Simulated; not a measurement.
# Gradients around a point defect in CaF2 with Cu replacing Ca

Defect: Cu replacing Ca, cell charge -1, 24 atoms; a supercell of CaF2 (fluorite type, Fm-3m) built from a measured structure from the Crystallography Open Database (COD), with the ions relaxed around the defect (PBE).

```cif
data_Ca7CuF16
_symmetry_space_group_name_H-M 'Fm-3m'
_symmetry_Int_Tables_number 225
_cell_length_a 10.9240
_cell_length_b 10.9240
_cell_length_c 10.9240
_cell_angle_alpha 90.000
_cell_angle_beta 90.000
_cell_angle_gamma 90.000
loop_
_atom_site_label
_atom_site_type_symbol
_atom_site_symmetry_multiplicity
_atom_site_Wyckoff_symbol
_atom_site_fract_x
_atom_site_fract_y
_atom_site_fract_z
Cu Cu 4 a 0.0000 0.0000 0.0000
Ca2 Ca 24 d 0.2500 0.2500 0.0000
Ca8 Ca 4 b 0.5000 0.5000 0.5000
F9 F 32 f 0.1293 0.1293 0.1293
F12 F 32 f 0.6233 0.3767 0.3767
```

One atom of each set is listed; the run and its k-mesh use a cell of 24 atoms with edges of 7.72, 7.72, 7.72 Å.

Level of theory: DFT, PBE, plane waves and PAW, scalar-relativistic, 420 eV cutoff, Γ-centred 3×3×3 k-points, Fermi–Dirac smearing 0.01 eV, cell charge -1.

Conventions: |V_zz| ≥ |V_yy| ≥ |V_xx|, η = (V_xx − V_yy)/V_zz, C_Q = eQV_zz/h.

Moments used: Q(63Cu) = -220.0 mb; Q(43Ca) = -40.80 mb. A dash for C_Q marks nuclei without such a moment.

**Question.** What gradients do the nuclei at and around the defect feel?

**Answer.** The run is not spin-polarised.

| site | atoms alike | distance (Å) | V_zz (10²¹ V/m²) | η | C_Q (MHz) |
| --- | --- | --- | --- | --- | --- |
| Cu | 1 | 0.00 | 0.00 | – | 0 |
| F9 | 8 | 2.45 | 0.65 | 0.00 | – |
| Ca2 | 6 | 3.86 | 0.85 | 0.26 | -0.839 |
| F12 | 8 | 4.53 | -0.15 | 0.00 | – |
| Ca8 | 1 | 5.46 | 0.00 | – | 0 |

In the pure host every site is cubic and has no gradient, so all of these come from the defect and its images.

The impurity has 8 F at 2.45 Å.

The defect repeats with the cell of 24 atoms, so it feels its images. Ca2, F12 and Ca8 lie about as near to a second image as to the first, so V_zz and η there (zeros too) aren't those beside a lone defect. The relaxation keeps the site symmetry m-3m of the start, so the impurity can't leave its site; a start off the site could end lower. A uniform background compensates the cell's charge.

Run time: the run behind this (24 atoms in its input) took 18 s on one thread of Intel Xeon 6975P-C (Granite Rapids), with a peak memory of 0.72 GiB. Launch command: `dft run input.yaml --threads 1 --pin off --max-ram 3072MiB --backend cpu --events-out ev --progress --plain --runs-dir out`. The machine was shared, so the time is rough. The program was a development build.
